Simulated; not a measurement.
VSe2 (P-3m1)

These are results of DFT PBE+D3(BJ), scalar-relativistic, plane waves, PAW, not measurements.

Cutoff 420 eV; k points 12×12×8 on the computed 3-atom cell (Γ-centred); Gaussian smearing, width 0.10 eV; collinear spin from starting moments 0.48 0 0 μB.

The structure is relaxed at this level of theory with its symmetry kept. Whether it is the stable form of this composition wasn't checked.

The structure is trigonal, space group P-3m1 (No. 164). The conventional cell has a = 3.298 Å, b = 3.298 Å, c = 5.982 Å, α = 90.00°, β = 90.00°, γ = 120.00°. V (site symmetry -3m) has 6 Se at 2.47 Å as nearest neighbours. Around Se (site symmetry 3m) lie 3 V at 2.47 Å.

```
Volume per atom                                             : 18.78 Å³
Kohn–Sham band gap                                          : none (metal)
Density of states at the Fermi level                        : 1.92 states/eV per cell
Löwdin character within 0.5 eV of the Fermi level           : V 3d 75 %, Se 4p 22 %
Bader charges (e)                                           : V (1 in the cell) 1.25, Se (2 in the cell) -0.63
Total moment                                                : 0.46 μB per cell
Site moments (μB; atoms counted from 1 over the whole cell) : V (atom 1) 0.44
```

Moments started parallel, and an antiferromagnetic order may lie lower.

Only this magnetic start was tried.

A run of the calculation behind this (3 atoms in its input, 2 SCF iterations) took 70 s of wall time on one thread of Arm Neoverse V1. The command was `dft run input.yaml --threads 1 --pin off --max-ram 2560MiB --backend cpu --events-out ev --progress --plain --runs-dir out`. The host was shared with other jobs. The program was a development build.
